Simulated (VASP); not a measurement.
Write the native input for VASP 6.6.1 that does the following.

```
Task                   : single point
Functional             : PBE
Potentials or basis    : VASP PAW PBE potentials, release 64 (Os, Y_sv, Si)
Cutoff                 : 520 eV
k mesh                 : 10 × 10 × 10
Occupations            : methfessel-paxton, width 0.1 eV
Spin                   : no spin polarisation
Dipole correction      : no
Further INCAR settings : ALGO = Fast; EDIFF = 1e-06; NBANDS = 26
```

The structure of YSi2Os2 lies in POSCAR:

```
YSi2Os2
1.0
   -2.0677000000      2.0677000000      4.8454000000
    2.0677000000     -2.0677000000      4.8454000000
    2.0677000000      2.0677000000     -4.8454000000
Os Y Si
2 1 2
Direct
    0.2500000000      0.7500000000      0.5000000000
    0.7500000000      0.2500000000      0.5000000000
    0.0000000000      0.0000000000      0.0000000000
    0.6250000000      0.6250000000      0.0000000000
    0.3750000000      0.3750000000      0.0000000000
```

The input as run:

INCAR

```
  ALGO = Fast
  EDIFF = 1E-6
  ENCUT = 520
  GGA = PE
  ISIF = 2
  ISMEAR = 1
  LASPH = T
  LCHARG = F
  LREAL = F
  LWAVE = F
  NBANDS = 26
  NELM = 80
  PREC = Accurate
  SIGMA = 0.1
```

KPOINTS

```
k-points
0
Gamma
  10 10 10
```

Potentials or basis: VASP PAW PBE potentials, release 64 (Os, Y_sv, Si).

Run with:

```bash
$ cat potpaw_PBE.64/Os/POTCAR potpaw_PBE.64/Y_sv/POTCAR potpaw_PBE.64/Si/POTCAR > POTCAR
$ mpirun -np 1 vasp_std > vasp.out
```

It gave:

```
Pressure               : 2.8 GPa
Largest force          : 0.240 eV/Å
Band gap on the k mesh : none (metal or under the smearing width)
```

Caveat: the cell's inner coordinates are idealised or old, which leaves forces on the atoms.

It took 9.4 min on 1 thread of Intel(R) Xeon(R) Platinum 8488C (Sapphire Rapids), with other jobs on the host, peak memory 0.45 GiB.
